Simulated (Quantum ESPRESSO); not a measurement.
A run of Quantum ESPRESSO 7.5:

The input pw.in:

```
&CONTROL
  calculation = 'scf'
  prefix = 'pwscf'
  outdir = './tmp'
  pseudo_dir = './pseudo'
  tprnfor = .true.
  tstress = .true.
  disk_io = 'low'
/
&SYSTEM
  ibrav = 0
  A = 3.25269119
  nat = 2
  ntyp = 2
  ecutwfc = 84
  nbnd = 15
  occupations = 'smearing'
  smearing = 'fd'
  degauss = 0.00367493
/
&ELECTRONS
  conv_thr = 4d-10
  electron_maxstep = 120
  mixing_beta = 0.5
/
ATOMIC_SPECIES
Zr    91.2240 Zr.upf
N     14.0070 N.upf
CELL_PARAMETERS alat
   0.0000000000    0.7071067819    0.7071067819
   0.7071067819    0.0000000000    0.7071067819
   0.7071067819    0.7071067819    0.0000000000
ATOMIC_POSITIONS alat
Zr     0.7071067819    0.7071067819    0.7071067819
N      0.0000000000    0.0000000000    0.0000000000
K_POINTS automatic
10 10 10 0 0 0
```

File bands.in:

```
&CONTROL
  calculation = 'bands'
  prefix = 'pwscf'
  outdir = './tmp'
  pseudo_dir = './pseudo'
  disk_io = 'low'
  verbosity = 'high'
/
&SYSTEM
  ibrav = 0
  A = 3.25269119
  nat = 2
  ntyp = 2
  ecutwfc = 84
  nbnd = 15
  occupations = 'smearing'
  smearing = 'fd'
  degauss = 0.00367493
/
&ELECTRONS
  conv_thr = 1d-08
  electron_maxstep = 120
  mixing_beta = 0.5
  diago_full_acc = .true.
/
ATOMIC_SPECIES
Zr    91.2240 Zr.upf
N     14.0070 N.upf
CELL_PARAMETERS alat
   0.0000000000    0.7071067819    0.7071067819
   0.7071067819    0.0000000000    0.7071067819
   0.7071067819    0.7071067819    0.0000000000
ATOMIC_POSITIONS alat
Zr     0.7071067819    0.7071067819    0.7071067819
N      0.0000000000    0.0000000000    0.0000000000
K_POINTS crystal
60
 0.0000000000  0.0000000000  0.0000000000 1
 0.0625000000  0.0000000000  0.0625000000 1
 0.1250000000  0.0000000000  0.1250000000 1
 0.1875000000  0.0000000000  0.1875000000 1
 0.2500000000  0.0000000000  0.2500000000 1
 0.3125000000  0.0000000000  0.3125000000 1
 0.3750000000  0.0000000000  0.3750000000 1
 0.4375000000  0.0000000000  0.4375000000 1
 0.5000000000  0.0000000000  0.5000000000 1
 0.5000000000  0.0625000000  0.5625000000 1
 0.5000000000  0.1250000000  0.6250000000 1
 0.5000000000  0.1875000000  0.6875000000 1
 0.5000000000  0.2500000000  0.7500000000 1
 0.4375000000  0.3125000000  0.7500000000 1
 0.3750000000  0.3750000000  0.7500000000 1
 0.3375000000  0.3375000000  0.6750000000 1
 0.3000000000  0.3000000000  0.6000000000 1
 0.2625000000  0.2625000000  0.5250000000 1
 0.2250000000  0.2250000000  0.4500000000 1
 0.1875000000  0.1875000000  0.3750000000 1
 0.1500000000  0.1500000000  0.3000000000 1
 0.1125000000  0.1125000000  0.2250000000 1
 0.0750000000  0.0750000000  0.1500000000 1
 0.0375000000  0.0375000000  0.0750000000 1
 0.0000000000  0.0000000000  0.0000000000 1
 0.0625000000  0.0625000000  0.0625000000 1
 0.1250000000  0.1250000000  0.1250000000 1
 0.1875000000  0.1875000000  0.1875000000 1
 0.2500000000  0.2500000000  0.2500000000 1
 0.3125000000  0.3125000000  0.3125000000 1
 0.3750000000  0.3750000000  0.3750000000 1
 0.4375000000  0.4375000000  0.4375000000 1
 0.5000000000  0.5000000000  0.5000000000 1
 0.5250000000  0.4500000000  0.5250000000 1
 0.5500000000  0.4000000000  0.5500000000 1
 0.5750000000  0.3500000000  0.5750000000 1
 0.6000000000  0.3000000000  0.6000000000 1
 0.6250000000  0.2500000000  0.6250000000 1
 0.5833333333  0.2500000000  0.6666666667 1
 0.5416666667  0.2500000000  0.7083333333 1
 0.5000000000  0.2500000000  0.7500000000 1
 0.5000000000  0.2857142857  0.7142857143 1
 0.5000000000  0.3214285714  0.6785714286 1
 0.5000000000  0.3571428571  0.6428571429 1
 0.5000000000  0.3928571429  0.6071428571 1
 0.5000000000  0.4285714286  0.5714285714 1
 0.5000000000  0.4642857143  0.5357142857 1
 0.5000000000  0.5000000000  0.5000000000 1
 0.4821428571  0.4821428571  0.5357142857 1
 0.4642857143  0.4642857143  0.5714285714 1
 0.4464285714  0.4464285714  0.6071428571 1
 0.4285714286  0.4285714286  0.6428571429 1
 0.4107142857  0.4107142857  0.6785714286 1
 0.3928571429  0.3928571429  0.7142857143 1
 0.3750000000  0.3750000000  0.7500000000 1
 0.6250000000  0.2500000000  0.6250000000 1
 0.5937500000  0.1875000000  0.5937500000 1
 0.5625000000  0.1250000000  0.5625000000 1
 0.5312500000  0.0625000000  0.5312500000 1
 0.5000000000  0.0000000000  0.5000000000 1
```

Potentials or basis: PseudoDojo 0.4.1 SR PBE standard.

Run with:

```bash
$ OMP_NUM_THREADS=1 pw.x -in pw.in > pw.out
$ OMP_NUM_THREADS=1 pw.x -in bands.in > bands.out
```

Hardware: 1 thread of Arm Neoverse V2 (shared host).

Question: Estimate the wall time of this run.

Answer: Wall time 31 s on 1 thread of Arm Neoverse V2, with other jobs on the host, peak memory 0.08 GiB. Counts: scf iterations 11, k pools 1, bands 15, k points 47, g dense 16961.
